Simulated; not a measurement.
# SrFeO3 (Pm-3m): equation of state

How stiff is SrFeO3 in PBEsol, and what volume does it want? The cell is scaled to several volumes.

Everything below comes from runs of the program. Logs are shortened: lines on timing, memory, paths and dates and some standing lists are left out, and cuts for length are marked.

**1. The structure**

It takes space group Pm-3m (No. 221, cubic). Conventional cell: a = 3.829 Å, b = 3.829 Å, c = 3.829 Å, α = 90.00°, β = 90.00°, γ = 90.00°. Around Sr (site symmetry m-3m) lie 12 O at 2.71 Å. Around Fe (site symmetry m-3m) lie 6 O at 1.91 Å. Around O (site symmetry 4/mmm) lie 2 Fe at 1.91 Å.

The cell is a database's computed one.

**2. Single point, PBEsol, collinear spin, ferromagnetic start, 10.55 Å³/atom (volume scaled by 0.94)**

input.yaml reads:

```yaml
crystal:
  lattice:
    - [3.7506528048, 0.0, 0.0]
    - [0.0, 3.7506528048, 0.0]
    - [0.0, 0.0, 3.7506528048]
  atoms:
    - { symbol: Sr, position: [0.0, 0.0, 0.0] }
    - { symbol: Fe, position: [0.5, 0.5, 0.5], spin: 3.0 }
    - { symbol: O, position: [0.5, 0.5, 0.0] }
    - { symbol: O, position: [0.5, 0.0, 0.5] }
    - { symbol: O, position: [0.0, 0.5, 0.5] }
hamiltonian:
  xc: pbesol
  pseudopotentials: { kind: paw }
magnetization:
  spin_polarized: true
kpoints:
  mp_grid: { grid: [7, 7, 7] }
scf:
  occupations: { method: fermi_dirac, width: 0.05 }
output:
  forces: true
  stress: true
  eigenvalues: true
```

Potentials or basis: built-in PAW.

Launch:

```console
$ dft run input.yaml --threads 2 --pin off --max-ram 5632MiB --backend cpu --events-out ev --progress --plain --runs-dir out
```

The log of the run:

```text
Warning: RAYON_NUM_THREADS=2 ignored (pool sized by the plan → 2); use --threads N
Engine: dft, aarch64-unknown-linux-gnu
Pseudopotentials: kind: paw
Pseudopotential: Sr, paw, valence charge 10, recommended cutoff 420 eV (normal), Sr.paw
Pseudopotential: Fe, paw, valence charge 16, recommended cutoff 420 eV (normal), Fe.paw
Pseudopotential: O, paw, valence charge 6, recommended cutoff 420 eV (normal), O.paw
Functional definition: PBEsol
  exchange = pbesol_x
  correlation = pbesol_c
Crystal: 5 atoms, lattice volume = 52.762 Å³
Basis set: ecut = 420 eV, 1021 PW (Γ), exchange–correlation on 54×54×54 points (8 copies of the dense FFT grid, shifted against one another)
Bands: 29, of which v1, the nominal top of the filled ones, is band 22 counted from 1 (21 counted from 0)
Symmetry: 48 space group operations
Space group: Pm-3m (ITA 221), of the structure as read, at distance tolerance 3.8e-5 Å
Magnetic group: BNS 221.92 (UNI 1594), of the structure as read, at distance tolerance 3.8e-5 Å
k-points: 20 of 343
Non-local potential: Sr, projectors of the file, l = 0: 3, l = 1: 2, l = 2: 2
Non-local potential: Fe, projectors of the file, l = 0: 3, l = 1: 2, l = 2: 3, l = 3: 1
Non-local potential: O, projectors of the file, l = 0: 2, l = 1: 2, l = 2: 1
PAW form: soft (Blöchl's): semilocal exchange-correlation on the pseudo side does not see the compensation charge
PAW frozen core: Sr, regenerated for the run's functional, and the local potential with it (the file was generated under x = pbe(κ = 0.804, μ = 0.2195149727645171), c = pbe(β = 0.06672455060314922))
PAW frozen core: Fe, regenerated for the run's functional, and the local potential with it (the file was generated under x = pbe(κ = 0.804, μ = 0.2195149727645171), c = pbe(β = 0.06672455060314922))
PAW frozen core: O, regenerated for the run's functional, and the local potential with it (the file was generated under x = pbe(κ = 0.804, μ = 0.2195149727645171), c = pbe(β = 0.06672455060314922))
PAW one-centre angular grid: Sr, 110 points (default); XC on 64 Gauss nodes
PAW one-centre angular grid: Fe, 590 points (default); XC on 64 Gauss nodes
PAW one-centre angular grid: O, 110 points (default); XC on 64 Gauss nodes
Initial density: superposition of atomic densities (chi_scale 0.1, normalization cell, long waves kept (reshape's long-wave potential 0.00 eV rms))
Starting moments: Σ|m| = 3 μB on 1 of 5 sites
Initial wavefunctions: pseudopotential atomic-orbital guess
Functional: x = pbesol(κ = 0.804, μ = 0.12345679012345678), c = pbesol(β = 0.046)
SCF iter   1: F=—  HF=-9626.984123 eV  |F-HF|=—  |Δ(HF+E_count)|=         —  Δρ=4.19e-2 (↑3.89e-2 ↓4.19e-2)  dr2=2.08e0  dr2_m=2.33e-1  M=3.184 μB ∫|m|=3.258 μB  β_m=0.30  ethr=3.10e-3  ⟨swp⟩=7.7  Hψ=5737  notcnv=0
Mixer restart at iter 1: flushing history
preconditioner: auto → Kerker (q_TF=auto, 2.647 Å⁻¹)  [metal: Δε(μ)=0.051 eV  Ē_g=13.048 eV  σ=0.050 eV  W_gap=0.25  n_scr=18 (ndim 8)  ℏωp=29.8 eV  f_vac=0.000  D(μ)=1.52/eV (n_scr^D=6)]
spin=Collinear: Kerker preconditioning applied to the charge; magnetization (m = ρ↑ − ρ↓) channel mixes plain (no charge-response kernel on spin).
SCF iter   2: F=—  HF=-9626.561701 eV  |F-HF|=—  |Δ(HF+E_count)|=   4.22e-1  Δρ=2.88e-2 (↑2.88e-2 ↓2.85e-2)  dr2=1.16e0  dr2_m=1.30e-1  M=3.202 μB ∫|m|=3.275 μB  β_m=0.65  ethr=3.10e-3  ⟨swp⟩=2.1  Hψ=1707  notcnv=0  defer=36
SCF iter   3: F=—  HF=-9626.407091 eV  |F-HF|=—  |Δ(HF+E_count)|=   1.55e-1  Δρ=1.07e-2 (↑1.07e-2 ↓5.22e-3)  dr2=9.31e-2  dr2_m=1.51e-2  M=3.207 μB ∫|m|=3.282 μB  β_m=0.65  ethr=2.65e-3  ⟨swp⟩=3.0  Hψ=2220  notcnv=0  defer=36
SCF iter   4: F=—  HF=-9626.390719 eV  |F-HF|=—  |Δ(HF+E_count)|=         —  Δρ=8.92e-3 (↑3.43e-3 ↓8.92e-3)  dr2=4.86e-2  dr2_m=1.03e-2  M=3.199 μB ∫|m|=3.272 μB  β_m=0.65  ethr=2.12e-4  ⟨swp⟩=3.2  Hψ=2389  notcnv=0  defer=34
Mixer restart at iter 4: flushing history
SCF iter   5: F=—  HF=-9626.401102 eV  |F-HF|=—  |Δ(HF+E_count)|=   1.04e-2  Δρ=4.30e-3 (↑4.30e-3 ↓3.64e-3)  dr2=9.55e-3  dr2_m=5.27e-3  M=3.184 μB ∫|m|=3.256 μB  β_m=0.83  ethr=1.10e-4  ⟨swp⟩=2.2  Hψ=2271  notcnv=0  defer=34
SCF iter   6: F=—  HF=-9626.400279 eV  |F-HF|=—  |Δ(HF+E_count)|=   8.23e-4  Δρ=3.36e-3 (↑1.51e-3 ↓3.36e-3)  dr2=1.03e-2  dr2_m=6.09e-4  M=3.177 μB ∫|m|=3.248 μB  β_m=0.82  ethr=2.17e-5  ⟨swp⟩=2.0  Hψ=2347  notcnv=0  defer=34
SCF iter   7: F=—  HF=-9626.398194 eV  |F-HF|=—  |Δ(HF+E_count)|=   2.09e-3  Δρ=1.29e-3 (↑6.29e-4 ↓1.29e-3)  dr2=1.19e-3  dr2_m=8.09e-5  M=3.168 μB ∫|m|=3.240 μB  β_m=0.91  ethr=2.17e-5  ⟨swp⟩=2.1  Hψ=2223  notcnv=0  defer=34
SCF iter   8: F=—  HF=-9626.398783 eV  |F-HF|=—  |Δ(HF+E_count)|=   5.90e-4  Δρ=6.31e-4 (↑2.61e-4 ↓6.31e-4)  dr2=3.30e-4  dr2_m=2.02e-5  M=3.172 μB ∫|m|=3.244 μB  β_m=0.96  ethr=2.71e-6  ⟨swp⟩=2.4  Hψ=1878  notcnv=0  defer=34
SCF iter   9: F=—  HF=-9626.398779 eV  |F-HF|=—  |Δ(HF+E_count)|=   4.02e-6  Δρ=9.14e-5 (↑5.58e-5 ↓9.14e-5)  dr2=9.21e-6  dr2_m=3.13e-7  M=3.173 μB ∫|m|=3.245 μB  β_m=0.98  ethr=7.50e-7  ⟨swp⟩=2.1  Hψ=1692  notcnv=0  defer=34
SCF iter  10: F=—  HF=-9626.399000 eV  |F-HF|=—  |Δ(HF+E_count)|=   2.21e-4  Δρ=3.11e-5 (↑3.11e-5 ↓1.49e-5)  dr2=8.15e-7  dr2_m=5.08e-8  M=3.174 μB ∫|m|=3.245 μB  β_m=0.89  ethr=2.09e-8  ⟨swp⟩=2.0  Hψ=1879  notcnv=0  defer=34
SCF iter  11: F=—  HF=-9626.399000 eV  |F-HF|=—  |Δ(HF+E_count)|=   1.73e-7  Δρ=7.15e-6 (↑7.15e-6 ↓5.32e-6)  dr2=3.78e-8  dr2_m=1.03e-8  M=3.174 μB ∫|m|=3.245 μB  β_m=0.95  ethr=1.85e-9  ⟨swp⟩=2.0  Hψ=1628  notcnv=0  defer=34
SCF iter  12: F=-9626.399000 eV  HF=-9626.399000 eV  |F-HF|=4.98e-10  |Δ(HF+E_count)|=  6.35e-10  Δρ=1.03e-6 (↑6.62e-7 ↓1.03e-6)  dr2=9.34e-10  dr2_m=5.20e-11  M=3.174 μB ∫|m|=3.245 μB  ethr=8.59e-11  ⟨swp⟩=7.8  Hψ=4607  notcnv=0
SCF 1 converged in 12 iterations: F = -9626.399000 eV  dr2 = 9.34e-10
SCF converged after 12 iterations
Magnetization: 3.1735 μB (23.5868 up, 20.4132 down)
Absolute magnetization: 3.2509 μB (∫|ρ↑−ρ↓|, with the PAW one-centre terms)
Spin contamination: 0.0405 ħ² per cell (⟨S²⟩ above its minimum at these occupations)
Per-site moments (μB) at R_I (Å): [(0.011797102063771398, 1.0939962132620502), (2.4099851858840675, 0.77357214099), (0.14646399527258164, 0.77357214099), (0.14646399527258128, 0.77357214099), (0.1464639952725804, 0.77357214099)]
Free energy (F): -9626.399000 eV
Harris-Foulkes:  -9626.399000 eV  (|F-HF|=4.98e-10)
Internal energy: -9626.386435 eV  (E = F + TS)
E sigma→0 (E₀):  -9626.392717 eV
Entropy (-TS):   -0.012565 eV (-2.513 meV/atom)
Fermi energy:    11.937753 eV
--- Per-component energies (eV) ---
  E_band       = -314.791952
  E_kinetic    = 1119.272544
  E_local      = -4235.101779  (includes V_loc(G=0)·N_el)
  E_nonlocal   = 565.565877
  E_hartree    = 1633.952067
  E_xc         = -509.475683
  E_vxc        = -596.402263  (∫ρ·V_xc dr)
  E_paw        = -4431.059477  (= ΣΔE_a)
  E_vpaw       = -436.039799  (= ΣTr[D̂ρ^β])
  E_aug_tail   = 0.008196  (compensation charges beyond the density's cutoff)
  E_ewald      = -3769.967591
  E_core_change = 0.419413  (= ΣΔE_core)
  E_smearing   = -0.012565  (= −TS)
  E_closure    = 0.000000  (closes the sum)
  Σ components = -9626.399000   (vs F -9626.399000, Δ=0.00e0)
--- Forces (eV/Å), atoms counted from 1 ---
  atom   1  Sr    -0.00000000    -0.00000000     0.00000000
  atom   2  Fe     0.00000000     0.00000000    -0.00000000
  atom   3  O      0.00000000     0.00000000    -0.00000000
  atom   4  O     -0.00000000    -0.00000000    -0.00000000
  atom   5  O      0.00000000     0.00000000    -0.00000000
  max |Σ_I F_I| component: 1.28e-28 eV/Å
--- Stress (GPa, compression-positive) ---
        3.928130       0.000000       0.000000
        0.000000       3.928130       0.000000
        0.000000       0.000000       3.928130
  P = ⅓ Tr σ = 3.9281 GPa (39.281 kbar)
--- Band table (eV; the first three rows and the last of 40) ---
  k-point 0 ↑: bands = ["-77.7537", "-43.8850", "-43.8850", "-43.8850", "-20.8034", "-7.2581", "-5.6039", "-5.6039", "-2.8833", "-2.8833", "-2.8833", "7.0143", "7.0143", "7.0143", "8.3925", "8.3925", "8.3925", "9.6967", "9.6967", "9.6967", "10.0674", "10.0674", "10.5899", "10.5899", "10.5899", "16.8514", "16.8514", "18.4704", "19.7901"]
  k-point 1 ↑: bands = ["-77.7537", "-43.8855", "-43.8850", "-43.8850", "-20.7946", "-7.2525", "-5.6854", "-5.5936", "-2.8645", "-2.8645", "-2.7307", "6.5197", "6.9888", "6.9888", "8.1024", "8.1024", "8.3990", "9.4741", "9.4918", "9.8863", "9.8863", "10.0731", "10.6316", "10.6316", "11.3771", "17.2335", "17.2563", "18.9644", "19.8169"]
  k-point 2 ↑: bands = ["-77.7537", "-43.8866", "-43.8849", "-43.8849", "-20.7748", "-7.2758", "-5.7811", "-5.5703", "-2.8217", "-2.8217", "-2.4354", "5.6323", "6.9468", "6.9468", "7.6143", "7.6143", "8.4135", "8.8062", "9.0864", "10.0122", "10.0122", "10.0780", "10.8601", "10.8601", "12.2911", "18.1606", "18.2196", "19.8802", "20.2305"]
  k-point 19 ↓: bands = ["-74.6632", "-40.8809", "-40.8809", "-40.8809", "-20.6783", "-5.6664", "-5.4797", "-5.4797", "-3.2046", "-3.2046", "-3.0721", "4.7644", "6.2476", "6.2476", "7.1629", "7.3011", "7.3011", "11.2282", "11.2282", "11.3358", "13.2783", "13.2962", "13.2962", "16.4930", "16.4930", "19.0479", "19.1080", "19.1080", "21.7481"]
```

It took 3.3 s on 2 threads of Arm Neoverse V2, shared host; peak memory 0.35 GiB.

Results:

| Quantity | Value |
| --- | --- |
| Free energy | -9626.3990 eV |
| Pressure | 3.9 GPa |
| Band gap on the k mesh | none (metal or under the smearing width) |
| Net moment | 3.17 μB per cell |
| Absolute moment | 3.25 μB per cell |
| Site moments | Sr +0.01; Fe +2.41; O +0.15 μB |

Caveat: the pressure holds a Pulay correction of +0.8 GPa for the finite cutoff; a cell with one magnetic atom can't hold antiferromagnetic order, which such compounds often take; semilocal functionals often make such compounds metallic where correlation or magnetic order opens a gap, which also shifts bond lengths; the PAW data sets come from PBE, with cores solved anew for the run's functional, which leaves a small shift of forces and pressure.

(Continued in part 2 of 2.)
